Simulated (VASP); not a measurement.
# SnS2 (Berndtite-2T) (P-3m1) in VASP: notebook, part 2 of 2

VASP 6.6.1. The steps go on from the part before.

## (3) Single point, PBE

run.py reads:

```python
from ase.calculators.vasp import Vasp
from ase.dft.bandgap import bandgap
from ase.io import read

atoms = read('SnS2.cif')
calc = Vasp(
    directory='calc',
    xc='pbe',
    pp='PBE',
    setups='materialsproject',
    prec='Accurate',
    encut=520,
    ediff=1e-06,
    ismear=0,
    sigma=0.05,
    lreal=False,
    lasph=True,
    nelm=60,
    algo='Normal',
    isif=2,
    lwave=False,
    lcharg=True,
    lelf=True,
    lvhar=True,
    kpts=[8, 8, 5],
    gamma=True,
)
atoms.calc = calc

print('energy (eV):', atoms.get_potential_energy())
print('free energy (eV):', atoms.get_potential_energy(force_consistent=True))
print('forces (eV/A):')
print(atoms.get_forces())
print('stress (eV/A^3, Voigt):', atoms.get_stress())
print('Fermi level (eV):', calc.get_fermi_level())
gap, top, bottom = bandgap(calc)
print('band gap (eV):', gap, 'from (spin, k, band)', top, 'to', bottom)
```

SnS2.cif reads:

```cif
data_SnS2
_cell_length_a 3.63900000
_cell_length_b 3.63900000
_cell_length_c 5.86800000
_cell_angle_alpha 90.00000000
_cell_angle_beta 90.00000000
_cell_angle_gamma 120.00000000
_space_group_name_H-M_alt 'P1'
_space_group_name_Hall 'P 1'
_space_group_IT_number 1
loop_
_space_group_symop_operation_xyz
'x,y,z'
loop_
_atom_site_label
_atom_site_type_symbol
_atom_site_symmetry_multiplicity
_atom_site_Wyckoff_symbol
_atom_site_fract_x
_atom_site_fract_y
_atom_site_fract_z
_atom_site_occupancy
Sn1 Sn 1 a 0.0000000000 0.0000000000 0.0000000000 1
S1 S 1 a 0.6666666667 0.3333333333 0.7500000000 1
S2 S 1 a 0.3333333333 0.6666666667 0.2500000000 1
```

Potentials or basis: VASP PAW PBE potentials, release 64 (Sn_d, S).

Started as:

```
$ python run.py
```

Standard output:

```text
energy (eV): -13.13867444
free energy (eV): -13.13867444
forces (eV/A):
[[-0.          0.          0.        ]
 [ 0.         -0.         -0.24083218]
 [ 0.          0.          0.24083218]]
stress (eV/A^3, Voigt): [-0.02666637 -0.02666637 -0.02451563 -0.         -0.         -0.        ]
Fermi level (eV): 5.00239129
band gap (eV): 1.4757000000000007 from (spin, k, band) (0, np.int64(0), np.int64(12)) to (0, np.int64(32), np.int64(13))
```

OUTCAR:

```text
ENCUT = 520.000000
   EDIFF = 1.00e-06
   GGA = PE
   PREC = Accurate
   ISIF = 2
   ISMEAR = 0
   NELM = 60
   LASPH = .TRUE.
   LREAL = .FALSE.

 ion  position               nearest neighbor table
   1  0.000  0.000  0.000-   2 2.56   3 2.56   3 2.56   2 2.56   2 2.56   3 2.56
   2  0.667  0.333  0.750-   1 2.56   1 2.56   1 2.56
   3  0.333  0.667  0.250-   1 2.56   1 2.56   1 2.56

  LATTYP: Found a hexagonal cell.
 ALAT       =     3.6390000000
 C/A-ratio  =     1.6125309151

  Lattice vectors:

 A1 = (   3.6390000000,   0.0000000000,   0.0000000000)
 A2 = (  -1.8195000000,   3.1514664444,   0.0000000000)
 A3 = (   0.0000000000,   0.0000000000,   5.8680000000)

Analysis of symmetry for initial positions (statically):
=====================================================================
 Subroutine PRICEL returns:
 Original cell was already a primitive cell.

 Routine SETGRP: Setting up the symmetry group for a
 hexagonal supercell.

 Subroutine GETGRP returns: Found 12 space group operations
 (whereof 12 operations were pure point group operations)
 out of a pool of 24 trial point group operations.

[... 180 lines left out ...]

 E-fermi :   5.0024     XC(G=0):  -9.6607

 val. band max:        4.7950745105   @ k =   0.0000   0.0000   0.0000
 cond. band min:       6.2707637642   @ k =   0.5000   0.0000   0.4000
 fundamental gap:      1.4756892537
 Fermi energy:         5.0023912906

 k-point     1 :       0.0000    0.0000    0.0000
  band No.  band energies     occupation
      1     -16.1446      2.00000
      2     -16.1446      2.00000
      3     -16.1002      2.00000
      4     -16.0717      2.00000
      5     -16.0717      2.00000
      6      -9.0627      2.00000
[... 777 lines left out ...]
      4     -16.0588      2.00000
      5     -16.0446      2.00000
      6      -6.6989      2.00000
[... 9 lines left out ...]
     16      10.4737      0.00000
     17      11.8344      0.00000

------------------------ aborting loop because EDIFF is reached ----------------------------------------

  FORCE on cell =-STRESS in cart. coord.  units (eV):
  Direction    XX          YY          ZZ          XY          YZ          ZX
  --------------------------------------------------------------------------------------
  -------------------------------------------------------------------------------------
  Total        1.7945213      1.7945213      1.6497865      0.0000000      0.0000000      0.0000000
  in kB       42.7242413     42.7242413     39.2783730      0.0000000      0.0000000      0.0000000
  external PRESSURE =      41.5756185 kB  Pullay stress =       0.0000000 kB

 VOLUME and BASIS-vectors are now :
 -----------------------------------------------------------------------------
  energy-cutoff  :      520.00
  volume of cell :       67.30
      direct lattice vectors                 reciprocal lattice vectors
     3.639000000  0.000000000  0.000000000     0.274800769  0.158656298  0.000000000
    -1.819500000  3.151466444  0.000000000     0.000000000  0.317312596  0.000000000
     0.000000000  0.000000000  5.868000000     0.000000000  0.000000000  0.170415815

 POSITION                                       TOTAL-FORCE (eV/Angst)
 -----------------------------------------------------------------------------------
      0.00000      0.00000      0.00000        -0.000000      0.000000      0.000000
      1.81950      1.05049      4.40100         0.000000     -0.000000     -0.240832
     -0.00000      2.10098      1.46700         0.000000      0.000000      0.240832
 -----------------------------------------------------------------------------------
    total drift:                               -0.000000     -0.000000     -0.000000

  FREE ENERGIE OF THE ION-ELECTRON SYSTEM (eV)
  ---------------------------------------------------
  free  energy   TOTEN  =       -13.1386744377 eV

  energy  without entropy=      -13.1386744377  energy(sigma->0) =      -13.13867444
```

INCAR:

```text
ENCUT = 520.000000
SIGMA = 0.050000
EDIFF = 1.00e-06
ALGO = Normal
GGA = PE
PREC = Accurate
ISIF = 2
ISMEAR = 0
NELM = 60
LASPH = .TRUE.
LCHARG = .TRUE.
LELF = .TRUE.
LVHAR = .TRUE.
LWAVE = .FALSE.
LREAL = .FALSE.
```

Hardware: 1 thread of Intel Xeon Platinum 8559C (Emerald Rapids), shared host.

What came out:

| Property | Result |
| --- | --- |
| Free energy | -13.1387 eV |
| Pressure | 4.2 GPa |
| Largest force | 0.241 eV/Å |
| Band gap on the k mesh | 1.48 eV, indirect (least direct gap 1.95 eV) |

Forces on the atoms (eV/Å):
```
Sn   0.000  0.000  0.000
S    0.000  0.000 -0.241
S    0.000  0.000  0.241
```

Stress tensor (GPa, compression positive):
```
4.27 0.00 0.00
0.00 4.27 0.00
0.00 0.00 3.93
```

Levels at points of the mesh, in eV from the valence-band top:
| k point | band 9 | band 10 | band 11 | band 12 | band 13 | band 14 | band 15 | band 16 | band 17 |
| --- | --- | --- | --- | --- | --- | --- | --- | --- | --- |
| (0.00, 0.00, 0.00) | -0.64 | -0.64 | -0.36 | -0.36 | 0.00 | 2.01 | 3.67 | 5.46 | 5.46 |
| (0.50, 0.00, 0.00) | -4.40 | -2.76 | -2.56 | -1.04 | -0.29 | 1.74 | 4.50 | 5.95 | 6.15 |

Caveat: spin-orbit coupling is left out, which moves the levels of the heavy elements; an odd mesh through Γ misses points on the zone boundary, where band edges often lie; this functional lacks dispersion, which binds the layers, so the pressure and a relaxed spacing across them are unreliable.
